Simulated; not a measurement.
SiO2: what symmetry allows forces and stress to be

```xyz
6
Lattice="0.0000 3.5600 3.5600 3.5600 0.0000 3.5600 3.5600 3.5600 0.0000" Properties=species:S:1:pos:R:3 pbc="T T T"
Si    3.5600    3.5600    3.5600
Si    5.3400    5.3400    5.3400
O     4.4500    4.4500    4.4500
O     4.4500    2.6700    2.7600
O     2.6700    2.6700    4.4500
O     2.6700    4.4500    2.6700
```

Computed with DFT PBE, scalar-relativistic, plane waves, PAW.

Settings: cutoff 420 eV, Γ-centred mesh 6×6×6 on the computed 6-atom cell, Gaussian smearing of 0.02 eV; no spin polarisation.

This distorted cell has space group Cm, with 2 operations.

Problem. Without a calculation: in which directions can each atom feel a force?

Solution. A force must be left unchanged by every operation that keeps its atom in place, so it lies in the space that those operations leave fixed. Atoms that the group maps onto each other feel forces of one size.
```tsv
atom	site symmetry	operations at the site	equivalent to atom	allowed force (Cartesian)
Si1	m	2	1	in the plane normal to (0.71, 0.71, 0.00)
Si2	m	2	2	in the plane normal to (0.71, 0.71, 0.00)
O3	1	1	3	any direction
O4	m	2	4	in the plane normal to (0.71, 0.71, 0.00)
O5	1	1	3	any direction
O6	m	2	6	in the plane normal to (0.71, 0.71, 0.00)
```

That leaves 11 independent force components of 18, tied by 2 conditions that the forces sum to zero, so 9 remain. A relaxation in this cell that keeps the symmetry moves the atoms in these directions alone.

Problem. And the stress tensor?

Solution. It must be invariant under the point group, which leaves 4 independent components: xx = yy. Further linear relations between components hold in this frame.

Problem. Do the computed values obey this?

Solution. Yes. Forces (eV/Å):
```
Si1 -1.378  1.378  1.212
Si2 -0.969  0.969  1.028
O3   0.008  0.519  0.409
O4   2.864 -2.864 -2.986
O5  -0.519 -0.008  0.409
O6  -0.006  0.006 -0.072
```

Stress (GPa, compression positive, xx yy zz yz xz xy): 27.54 27.54 26.71 0.30 -0.30 -0.62. The program imposes the same operations on density, forces and stress, so this confirms the analysis and is no independent test of the calculation.

This form isn't the usual stable structure of the compound.

The PBE single point behind this (6 atoms in its input) took 8.1 s on one thread (processor not recorded). Command: `dft run input.yaml --threads 1 --pin off --max-ram 1331MiB --backend cpu --events-out ev --progress --plain --runs-dir out`. The program was a development build.
